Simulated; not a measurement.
Runs of the program on Re. Symmetry: P6_3/mmc, No. 194, hexagonal system. The conventional cell has a = 2.761 Å, b = 2.761 Å, c = 4.458 Å, α = 90.00°, β = 90.00°, γ = 120.00°. Re (site symmetry -6m2) is surrounded by 12 Re at 2.74 to 2.76 Å.

```csv
task,level,potentials or basis,spin,cell,k mesh,cutoff (eV),smearing,pressure (GPa)
relaxation of cell and atoms,PBE+D4,"all-electron LAPW, scalar-relativistic",off,relaxed,11 × 11 × 6,-,fermi-dirac 0.05 eV,0.0
band structure,r2SCAN,"all-electron LAPW, scalar-relativistic",off,as given,11 × 11 × 6,281,fermi-dirac 0.05 eV,(a)
single point,PBE,"all-electron LAPW, scalar-relativistic",off,as given,11 × 11 × 6,281,gaussian 0.024 eV,5.9
band structure,RPBE,"all-electron LAPW, scalar-relativistic",off,as given,11 × 11 × 6,281,fermi-dirac 0.05 eV,10.0
band structure,PBE,"all-electron LAPW, relativistic spinors","SOC, no magnetisation",as given,8 × 8 × 5,282,fermi-dirac 0.05 eV,6.7
```

Alike in all rows: basis error allowed 0.001 eV/atom.

Problem. Fill in the values left out.

Solution. (a) -0.4.

Caveats: the k mesh is thin for a metal, which can move the energy by tens of meV per atom (some runs).

The runs don't all hold the same shells in valence.

Timing: 5 timed runs behind this (inputs of 2 atoms) needed 26 s to 3.1 min of wall time each (median 42 s), on one thread of Arm Neoverse V1 or Arm Neoverse V2. For example: PBE single point, 26 s; PBE band structure with spin-orbit coupling, 3.1 min. Each time covers all that its run computed. The hosts were shared, so the times are rough. The program was a development build.
